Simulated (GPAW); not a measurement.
# MoPt (P-6m2) in GPAW: convergence with smearing width (eV)

Aim: find how far smearing width (eV) must go before the results for MoPt settle, at r2SCAN. This setting moves, with any that are tied to it; all else stays.

Everything below comes from runs of GPAW 26.7.0. Logs are shortened: lines on timing, memory, paths and dates and some standing lists are left out, and cuts for length are marked. The log counts tension as positive stress, the text compression.

## (1) The crystal as given

Symmetry: P-6m2, No. 187, hexagonal system. The conventional cell has a = 2.821 Å, b = 2.821 Å, c = 4.527 Å, α = 90.00°, β = 90.00°, γ = 120.00°. Around Pt (site symmetry -6m2) lie 6 Mo at 2.79 Å and 6 Pt at 2.82 Å. Mo (site symmetry -6m2) is surrounded by 6 Pt at 2.79 Å and 6 Mo at 2.82 Å.

The cell comes from a database or a generator and needn't be the stable form of this composition.

## (2) With smearing width (eV) 0.5

File run.py:

```python
from ase.dft.bandgap import bandgap
from ase.io import read, write
from ase.units import GPa
from gpaw import GPAW, PW

atoms = read('POSCAR')

calc = GPAW(mode=PW(600),
            xc='MGGA_X_R2SCAN+MGGA_C_R2SCAN',
            kpts={'size': (8, 8, 5), 'gamma': True},
            occupations={'name': 'marzari-vanderbilt', 'width': 0.5},
            nbands=28,
            convergence={'density': 1e-05, 'energy': 1e-05},
            maxiter=100,
            txt='gpaw.txt')
atoms.calc = calc
energy = atoms.get_potential_energy()
forces = atoms.get_forces()
stress = atoms.get_stress()
calc.write('gs.gpw')
write('result.traj', atoms)
print(f'Energy: {energy:.6f} eV')
print('Forces (eV/A):')
print(forces.round(4))
print('Stress (GPa):', (stress / GPa).round(3))
print('Fermi level:', round(calc.get_fermi_level(), 4), 'eV')
print(f'Gap: {bandgap(calc)[0]:.4f} eV, direct: {bandgap(calc, direct=True)[0]:.4f} eV')
```

File POSCAR:

```
MoPt
1.0
    2.8214747274      0.0000000000      0.0000000000
   -1.4107373637      2.4434687900      0.0000000000
    0.0000000000      0.0000000000      4.5270880000
Pt Mo
1 1
Direct
    0.3333333333      0.6666666667      0.5000000000
    0.6666666667      0.3333333333      0.0000000000
```

Potentials or basis: GPAW PAW data sets (gpaw-data 1.2.1), pw.

Launch:

```sh
$ OMP_NUM_THREADS=1 python run.py
```

gpaw.txt:

```text
__  _  _
 | _ |_)|_||  |
 |__||  | ||/\| - 26.7.0

Input parameters:
  mode=PW(ecut=600.0),
  convergence={'density': 1e-05, 'energy': 1e-05},
  kpts=MonkhorstPack(size=(8, 8, 5), gamma=True),
  maxiter=100,
  nbands=28,
  occupations=Occupations(name='marzari-vanderbilt', width=0.5),
  xc=XC(name='MGGA_X_R2SCAN+MGGA_C_R2SCAN')

Diagonalizing LCAO Hamiltonian
Converting LCAO to pw mode

        Pt

          Mo

Atoms  # Å, Bohr magnetons
|   | symbol |         x |        y |        z |    initial magnetic moments |
|---|--------|-----------|----------|----------|-----------------------------|
| 0 |     Pt | -0.000000 | 1.628979 | 2.263544 | ( 0.0000,  0.0000,  0.0000) |
| 1 |     Mo |  1.410737 | 0.814490 | 0.000000 | ( 0.0000,  0.0000,  0.0000) |

Unit cell  # Å
| periodic |         x |        y |        z |  lengths |     angles |
|----------|-----------|----------|----------|----------|------------|
|      yes |  2.821475 | 0.000000 | 0.000000 | 2.821475 |  90.000000 |
|      yes | -1.410737 | 2.443469 | 0.000000 | 2.821475 |  90.000000 |
|      yes |  0.000000 | 0.000000 | 4.527088 | 4.527088 | 120.000000 |

Number of symmetries: 12
Symmetry operations  # r_c * U_cc + t_c -> r_c
|    | kind |            matrix            |
|----|------|------------------------------|
|  0 |  σ   |  1, 1, 0,  0,-1, 0,  0, 0, 1 |
|  1 |  C2  |  1, 1, 0,  0,-1, 0,  0, 0,-1 |
|  2 |  E   |  1, 0, 0,  0, 1, 0,  0, 0, 1 |
|  3 |  σ   |  1, 0, 0,  0, 1, 0,  0, 0,-1 |
|  4 |  C3  |  0, 1, 0, -1,-1, 0,  0, 0, 1 |
|  5 |  S3  |  0, 1, 0, -1,-1, 0,  0, 0,-1 |
|  6 |  σ   |  0,-1, 0, -1, 0, 0,  0, 0, 1 |
|  7 |  C2  |  0,-1, 0, -1, 0, 0,  0, 0,-1 |
|  8 |  σ   | -1, 0, 0,  1, 1, 0,  0, 0, 1 |
|  9 |  C2  | -1, 0, 0,  1, 1, 0,  0, 0,-1 |
| 10 |  C3  | -1,-1, 0,  1, 0, 0,  0, 0, 1 |
| 11 |  S3  | -1,-1, 0,  1, 0, 0,  0, 0,-1 |

BZ-sampling:
  Number of BZ points: 320
  Number of IBZ points: 30

  Monkhorst-Pack size: [8, 8, 5]
  Monkhorst-Pack shift: [0.0625, 0.0625, 0.0]

K-points  # in reciprocal-cell coordinates
|     |                                coordinates |     weight |
|-----|--------------------------------------------|------------|
|   0 | (  0.00000000,   0.00000000,   0.00000000) | 0.00312500 |
|   1 | (  0.00000000,   0.00000000,   0.20000000) | 0.00625000 |
|   2 | (  0.00000000,   0.00000000,   0.40000000) | 0.00625000 |
|   3 | (  0.12500000,   0.00000000,   0.00000000) | 0.01875000 |
|   4 | (  0.12500000,   0.00000000,   0.20000000) | 0.03750000 |
|   5 | (  0.12500000,   0.00000000,   0.40000000) | 0.03750000 |
|   6 | (  0.25000000,  -0.12500000,   0.00000000) | 0.01875000 |
|   7 | (  0.25000000,  -0.12500000,   0.20000000) | 0.03750000 |
|   8 | (  0.25000000,  -0.12500000,   0.40000000) | 0.03750000 |
|   9 | (  0.25000000,   0.00000000,   0.00000000) | 0.01875000 |
| ... |                                            |            |
|  29 | (  0.50000000,   0.50000000,   0.40000000) | 0.01875000 |

Plane wave coefficients: 1087
Cutoff: 600.0 eV

Spin-components: 1 (collinear spins)
Bands:           28
Projectors:      12
Spin-degeneracy: 2
Datatype:        complex128

Parallelization:
  kpt:    1
  domain: 1
  band:   1

Density:
  Valence electrons: 30.0
  Components: 1
  Grid points: [16 16 27]
  Charge: 0.0  # |e|

Potential:
  Grid points: [16 16 27]

species:
  Pt:
    name:    Platinum
    Z:       78.0
    valence: 16
    core:    62
    charge:  0.0  # [|e|]
    compensation charges:
      type: gauss
      rc: 0.41  # [Å]
      lmax: 2
    cutoffs:
      filter: 2.26  # [Å]
      core: 2.26  # [Å]
    projectors
    | kind |    occ | energy [eV] | rcut [Å] |
    |------|--------|-------------|----------|
    |   6s |  1.000 |      -5.628 |    1.307 |
    |   5p |  6.000 |     -56.051 |    1.371 |
    |   6p |  0.000 |      -0.845 |    1.371 |
    |   5d |  9.000 |      -6.153 |    1.307 |
    |    s |        |      21.583 |    1.307 |
    |    d |        |      21.058 |    1.307 |

    Using partial waves for Pt as LCAO basis

  Mo:
    name:    Molybdenum
    Z:       42.0
    valence: 14
    core:    28
    charge:  0.0  # [|e|]
    compensation charges:
      type: gauss
      rc: 0.38  # [Å]
      lmax: 2
    cutoffs:
      filter: 2.16  # [Å]
      core: 1.42  # [Å]
    projectors
    | kind |    occ | energy [eV] | rcut [Å] |
    |------|--------|-------------|----------|
    |   4s |  2.000 |     -64.307 |    1.238 |
    |   5s |  1.000 |      -4.084 |    1.238 |
    |   4p |  6.000 |     -38.491 |    1.296 |
    |   5p |  0.000 |      -1.044 |    1.296 |
    |   4d |  5.000 |      -3.754 |    1.296 |
    |    d |        |      23.458 |    1.296 |

    Using partial waves for Mo as LCAO basis

Reference energy: -610509.435399  # eV

eigensolver:
  PPCG
  Converge bands: occupied
  niter=2

density mixing:
  MSR1-Mixer
  Pratt-step length: 0.05
  Maximum mixing coefficient: 0.75
  Old densities: 10
  SVD Regularization: 0.005
  Good broyden scale: 1.0
  Trust region scale: 1.0
  Backstep threshold: 4.0
  History deletion threshold: 6.0
  Fourier metric: weight=20.0, sigma=0.015

occupation numbers:
  Marzari-Vanderbilt:
    width: 0.5000  # eV

poisson solver:
  ecut: 4800.0  # eV

xc functional:
  name: MGGA_X_R2SCAN+MGGA_C_R2SCAN with 2 nearest neighbor stencil

convergence criteria:
- Maximum integral of absolute [dens]ity change: 1e-05 electrons / valence electron
- Maximum [total energy] change in last 3 cyles: 1e-05 eV / valence electron
- Maximum integral of absolute [eigenst]ate change: 4e-08 eV^2 / valence electron
maximum number of iterations: 100

SCF iterations
|iter     | |      energy | eigst |  dens |
|---------|-|-------------|-------|-------|
|iter:   1| |  -54.100158 | +0.35 |       |
|iter:   2| |  -45.849474 | -1.43 | -1.04 |
|iter:   3| |  -45.592591 | -2.11 | -1.16 |
|iter:   4| |  -45.269435 | -2.21 | -1.28 |
|iter:   5| |  -45.190612 | -2.29 | -1.57 |
|iter:   6| |  -45.200761 | -3.24 | -2.17 |
|iter:   7| |  -45.203903 | -3.47 | -2.46 |
|iter:   8| |  -45.203713 | -5.39 | -3.06 |
|iter:   9| |  -45.203726c| -6.47 | -3.85 |
|iter:  10| |  -45.203725c| -7.34 | -4.07 |
|iter:  11| |  -45.203725c| -7.64c| -5.03c|

Converged in 11 steps
Energy contributions relative to reference atoms: (reference = -610509.435399)

Energy contributions:
  Kinetic:         -23.819239
  Coulomb:          15.781869
  Zero:             -0.795261
  External:          0.000000
  Xc:              -36.362623
  Entropy:          -0.008472
  Spinorbit:         0.000000
  ----------------------------
  Free energy:     -45.203725
  Extrapolated:    -45.203725

dipole moment: (0.097937, -0.056543, -16.953572)  # |e|*Ang

Fermi level: 12.651
Eigenvalues  # (at kpt = [0.000, 0.000, 0.000])
| band index |      eig [eV] | occ [0-2] |
|------------|---------------|-----------|
|          0 |       -50.552 |     2.000 |
|        ... |               |           |
|          8 |         6.044 |     2.000 |
|          9 |         8.691 |     2.000 |
|         10 |         8.692 |     2.000 |
|         11 |        10.060 |     2.000 |
|         12 |        10.098 |     2.000 |
|         13 |        10.098 |     2.000 |
[... 8 lines left out ...]
|         22 |        30.510 |     0.000 |
|         23 |        34.187 |     0.000 |
|        ... |               |           |
|         27 |        36.314 |     0.000 |

No gap
No difference between direct/indirect transitions

Forces  # eV/Ang
|        x |       y |       z |
|----------|---------|---------|
|  0.00000 | 0.00000 | 0.00000 |  # Pt   0
| -0.00000 | 0.00000 | 0.00000 |  # Mo   1

Stress tensor  # eV/Ang^3
|        x |        y |        z |
|----------|----------|----------|
| 0.041280 | 0.000000 | 0.000000 |
| 0.000000 | 0.041280 | 0.000000 |
| 0.000000 | 0.000000 | 0.017742 |

# Writing to gs.gpw (mode='')
```

stdout:

```text
Energy: -45.203725 eV
Forces (eV/A):
[[ 0.  0.  0.]
 [-0.  0.  0.]]
Stress (GPa): [6.614 6.614 2.843 0.    0.    0.   ]
Fermi level: 12.651 eV
Gap: 0.0000 eV, direct: 0.0000 eV
```

Wall time 46 s (1 thread of Arm Neoverse V1, shared host); peak memory 0.35 GiB.

Results:

- Free energy: -45.2037 eV
- Pressure: -5.4 GPa
- Band gap on the k mesh: none (metal or under the smearing width)

## (3) With smearing width (eV) 0.3

run.py, as its differences from that of step 2:

```diff
@@ -10,3 +10,3 @@
             kpts={'size': (8, 8, 5), 'gamma': True},
-            occupations={'name': 'marzari-vanderbilt', 'width': 0.5},
+            occupations={'name': 'marzari-vanderbilt', 'width': 0.3},
             nbands=28,
```

POSCAR is that of step 2.

Potentials or basis: GPAW PAW data sets (gpaw-data 1.2.1), pw.

Launch:

```sh
$ OMP_NUM_THREADS=1 python run.py
```

Wall time 48 s (1 thread of Arm Neoverse V1, shared host); peak memory 0.35 GiB.

What came out:

```yaml
Free_energy: -45.1949 eV
Pressure: -5.3 GPa
Band_gap_on_the_k_mesh: none (metal or under the smearing width)
```

## (4) With smearing width (eV) 0.2

run.py, as its differences from that of step 3:

```diff
@@ -10,3 +10,3 @@
             kpts={'size': (8, 8, 5), 'gamma': True},
-            occupations={'name': 'marzari-vanderbilt', 'width': 0.3},
+            occupations={'name': 'marzari-vanderbilt', 'width': 0.2},
             nbands=28,
```

POSCAR is that of step 3.

Launch:

```sh
$ OMP_NUM_THREADS=1 python run.py
```

Run time: 48 s. Hardware: 1 thread of Arm Neoverse V1, shared host; peak memory 0.35 GiB.

Results (log left out):

| Property | Result |
| --- | --- |
| Free energy | -45.1877 eV |
| Pressure | -5.3 GPa |
| Band gap on the k mesh | none (metal or under the smearing width) |

## (5) With smearing width (eV) 0.15

run.py, as its differences from that of step 4:

```diff
@@ -10,3 +10,3 @@
             kpts={'size': (8, 8, 5), 'gamma': True},
-            occupations={'name': 'marzari-vanderbilt', 'width': 0.2},
+            occupations={'name': 'marzari-vanderbilt', 'width': 0.15},
             nbands=28,
```

POSCAR is that of step 4.

Launch:

```sh
$ OMP_NUM_THREADS=1 python run.py
```

It took 48 s on 1 thread of Arm Neoverse V1, shared host; peak memory 0.35 GiB.

The run converged. Its results:

```
Free energy            : -45.1845 eV
Pressure               : -5.3 GPa
Band gap on the k mesh : none (metal or under the smearing width)
```

## (6) With smearing width (eV) 0.1

run.py, as its differences from that of step 5:

```diff
@@ -10,3 +10,3 @@
             kpts={'size': (8, 8, 5), 'gamma': True},
-            occupations={'name': 'marzari-vanderbilt', 'width': 0.15},
+            occupations={'name': 'marzari-vanderbilt', 'width': 0.1},
             nbands=28,
```

POSCAR is that of step 5.

Potentials or basis: GPAW PAW data sets (gpaw-data 1.2.1), pw.

Launch:

```sh
$ OMP_NUM_THREADS=1 python run.py
```

Wall time 50 s (1 thread of Arm Neoverse V1, shared host); peak memory 0.35 GiB.

The run converged. Its results:

* Free energy: -45.1823 eV
* Pressure: -5.4 GPa
* Band gap on the k mesh: none (metal or under the smearing width)

## (7) With smearing width (eV) 0.05

run.py, as its differences from that of step 6:

```diff
@@ -10,3 +10,3 @@
             kpts={'size': (8, 8, 5), 'gamma': True},
-            occupations={'name': 'marzari-vanderbilt', 'width': 0.1},
+            occupations={'name': 'marzari-vanderbilt', 'width': 0.05},
             nbands=28,
```

POSCAR is that of step 6.

Launch:

```sh
$ OMP_NUM_THREADS=1 python run.py
```

It took 51 s on 1 thread of Arm Neoverse V1, shared host; peak memory 0.35 GiB.

Results (log left out):

```yaml
Free_energy: -45.1813 eV
Pressure: -5.5 GPa
Band_gap_on_the_k_mesh: none (metal or under the smearing width)
```

## (8) With smearing width (eV) 0.025

run.py, as its differences from that of step 7:

```diff
@@ -10,3 +10,3 @@
             kpts={'size': (8, 8, 5), 'gamma': True},
-            occupations={'name': 'marzari-vanderbilt', 'width': 0.05},
+            occupations={'name': 'marzari-vanderbilt', 'width': 0.025},
             nbands=28,
```

POSCAR is that of step 7.

Launch:

```sh
$ OMP_NUM_THREADS=1 python run.py
```

It took 51 s on 1 thread of Arm Neoverse V1, shared host; peak memory 0.35 GiB.

It converged, with:

- Free energy: -45.1813 eV
- Pressure: -5.5 GPa
- Band gap on the k mesh: none (metal or under the smearing width)

## (9) With smearing width (eV) 0.01

run.py, as its differences from that of step 8:

```diff
@@ -10,3 +10,3 @@
             kpts={'size': (8, 8, 5), 'gamma': True},
-            occupations={'name': 'marzari-vanderbilt', 'width': 0.025},
+            occupations={'name': 'marzari-vanderbilt', 'width': 0.01},
             nbands=28,
```

POSCAR is that of step 8.

Potentials or basis: GPAW PAW data sets (gpaw-data 1.2.1), pw.

Launch:

```sh
$ OMP_NUM_THREADS=1 python run.py
```

It took 56 s on 1 thread of Arm Neoverse V1, shared host; peak memory 0.35 GiB.

The run converged. Its results:

| Item | Value |
| --- | --- |
| Free energy | -45.1810 eV |
| Pressure | -5.4 GPa |
| Band gap on the k mesh | none (metal or under the smearing width) |

## (10) Result

```tsv
smearing width (eV)	energy less the tightest run, at zero smearing (meV/atom)	pressure (GPa)	SCF cycles	CPU time (s)	peak memory (GiB)
0.5	-11.39	-5.36	11	46	0.35
0.3	-6.96	-5.29	12	48	0.35
0.2	-3.38	-5.31	12	48	0.35
0.15	-1.77	-5.34	12	48	0.35
0.1	-0.69	-5.39	12	50	0.35
0.05	-0.20	-5.46	13	51	0.35
0.025	-0.16	-5.45	13	51	0.35
0.01	0.00	-5.43	14	56	0.35
```

Against the tightest run, the energy stays within 1 meV/atom from 0.1 on; the pressure stays within 0.1 GPa from 0.15 on. Narrower smearing needs a denser k mesh, so at a fixed mesh the narrowest width isn't the most accurate. The tightest run that finished is the yardstick and may itself not be fully converged.

Caveats: this smearing can pin the Fermi level at a band edge; the PAW data sets were made with another functional, which shifts forces and pressure a little.
